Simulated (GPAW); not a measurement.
The system is Os.

```
Os
1.0
     2.73410    0.00000    0.00000
    -1.36705    2.36780    0.00000
     0.00000    0.00000    4.31970
Os
2
Direct
  0.66667 0.33333 0.75000
  0.33333 0.66667 0.25000
```

| Property | Result |
| --- | --- |
| Program | GPAW 26.7.0 |
| Task | relaxation of cell and atoms |
| Functional | MS2 |
| Potentials or basis | GPAW PAW data sets (gpaw-data 1.2.1) |
| Cutoff | 600 eV |
| Basis | pw |
| k mesh | 8 × 8 × 5 |
| Occupations | fermi-dirac, width 0.05 eV |
| Spin | no spin polarisation |

At the start: pressure -8.1 GPa; volume 13.98 Å³/atom.

Q: How do energy, volume and symmetry change on relaxing?

A: Over 3 steps the energy falls by 6.7 meV/atom and the volume is 13.72 Å³/atom (-1.9 %); space group P6_3/mmc (No. 194, to 0.05 Å).

The path:
```csv
step,energy change (eV),largest force (eV/Å),pressure (GPa),volume (Å³)
1,0.0000,0.0000,-8.08,27.96
2,-0.0129,0.0000,-1.71,27.55
3,-0.0134,0.0000,0.05,27.44
```

Final structure:
```
Os
1.0
     2.71642    0.00000    0.00000
    -1.35821    2.35249    0.00000
     0.00000    0.00000    4.29332
Os
2
Direct
  0.66667 0.33333 0.75000
  0.33333 0.66667 0.25000
```

Caveat: the real-space grid changes only in steps as the cell moves; the PAW data sets were made with another functional, which shifts forces and pressure a little.

Cost: the MS2 cell relaxation behind this (2 atoms in its input) took 2.1 min on one thread of Intel Xeon Platinum 8488C (Sapphire Rapids). The host was shared, so the time is rough.
